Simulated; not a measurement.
Runs of the program on Te2Au. The structure is monoclinic, space group C2/m (No. 12). Conventional cell: a = 7.195 Å, b = 4.415 Å, c = 5.070 Å, α = 90.00°, β = 90.04°, γ = 90.00°. Au (site symmetry 2/m) is surrounded by 6 Te at 2.67 to 2.98 Å. Te (site symmetry m) has 3 Au at 2.67 to 2.98 Å as nearest neighbours.

```csv
level,pressure (GPa),relaxed volume (Å³/atom)
PBE+D4,0.0,25.53
PBE+D3(BJ),0.0,25.53
PBEsol+D3(BJ),0.0,24.39
PBEsol+D4,0.0,(a)
```

Alike in all rows: task relaxation of cell and atoms; potentials or basis built-in PAW; no spin polarisation; cell relaxed; k mesh 7 × 7 × 5; cutoff (eV) 420; smearing fermi-dirac 0.05 eV.

Problem. Estimate the missing entries.

Solution. (a) 24.74.

Caveats: the plane-wave basis is chosen anew once the cell has moved, so the energies of steps on either side of that aren't comparable; the PAW data sets come from PBE, with cores solved anew for the run's functional, which leaves a small shift of forces and pressure (some runs).

Time and hardware: 4 timed runs behind this (inputs of 3 atoms) needed 11 to 14 s of wall time each, on 2 threads of AMD EPYC 9R45 (Zen 5). Among them: PBEsol+D4 cell relaxation, 11 s; PBE+D4 cell relaxation, 14 s. Each time covers all that its run computed. The hosts were shared with other jobs. The program was a development build.
